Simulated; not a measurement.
The crystal of HfO2 (Fm-3m), relaxed at this level, has 11.04 Å³/atom and a gap on the mesh of 3.75 eV:

```xyz
3
Lattice="0.0000 2.5488 2.5488 2.5488 0.0000 2.5488 2.5488 2.5488 0.0000" Properties=species:S:1:pos:R:3 pbc="T T T"
Hf    0.0000    0.0000    0.0000
O     1.2744    1.2744    1.2744
O     3.8232    3.8232    3.8232
```

From a supercell of 24 atoms with 16 O sites, O atoms were taken out at random (neutral cells). Vacancies this close interact, so the results aren't those of isolated ones. Each cell was relaxed without symmetry on coarser meshes and computed once more; the crystal stands on its own mesh of 8×8×8. Method: DFT PBE, scalar-relativistic, plane waves, PAW.

Settings: cutoff 420 eV, Γ-centred mesh 4×4×4 on the computed 23-atom cell, Gaussian smearing of 0.02 eV; no spin polarisation. Other cells take the settings in the table.

What do the vacancies cost, and what do they do to volume and gap?

One draw a row:

| atoms removed | energy a vacancy, O at its standard state (eV) | cell volume / perfect | gap on mesh (eV) | k mesh | smearing (eV) | P (GPa) | largest force (eV/Å) |
| --- | --- | --- | --- | --- | --- | --- | --- |
| 1 | 5.00 | 1.028 | 1.24 | 4×4×4 | 0.02 | -0.1 | 0.04 |
| 3 | 5.53 | 0.999 | 0.35 | 6×6×6 | 0.02 | 0.1 | 0.07 |
| 4 | 5.46 | 0.977 | 0.09 | 6×6×6 | 0.10 | 0.0 | 0.03 |

Spin-orbit coupling is left out, which matters for the bands of heavy elements.

Cost: 6 runs of about 69 core-minutes in all (earlier runs that led there not counted), on Arm Neoverse V2 (shared hosts).